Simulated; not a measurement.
CuCl: energy along a strain

CuCl, F-43m, a = 5.420 Å (as given, not relaxed at this level: -3.8 GPa). The program: PBEsol, PAW, 420 eV, Γ-centred 12×12×12 mesh on 2 atoms, Gaussian smearing 0.05 eV; no spin polarisation. Cell vectors (Å): 0.000 2.710 2.710; 2.710 0.000 2.710; 2.710 2.710 0.000. The cell is strained by x per cent times the pattern (0 1 0 0 0 0) in the order xx yy zz yz xz xy (engineering shears), with fractional coordinates held. y is the free energy over the start, V0 = 19.905 Å³/atom.

```
x (%) y (meV/atom)
-6.00             ?
-4.50        -14.16
-3.00        -11.07
 0.00          0.00
 1.50          7.80
 3.00         17.01
 4.50         27.55
 6.00         39.35
```

Problem. Fit y = c1 x + c2 x² + c3 x³ to the other rows, get the stiffness along the pattern, and predict the missing energy.

Solution. Least squares on the rows shown. y = 4.7136 x + 0.33060 x² − 0.0038669 x³. The clamped-ion stiffness p·C·p = 2 × 3.306 eV × 160.2 / 19.905 Å³ = 53 GPa, which is C22 in these axes (C11 of the cubic crystal) (second derivative at the start, which stands under stress). At x = -6.00 the fit asked for gives -15.54 meV/atom. The run gave -15.50 meV/atom, so the fit is 0.04 meV/atom too low, a small miss on the scale of the series.

Cost: 8 of the runs behind this (PBEsol single point; inputs of 2 atoms) took 5.3 to 11 s of wall time each (median 11 s), on one thread (processor not recorded). The program was a development build.
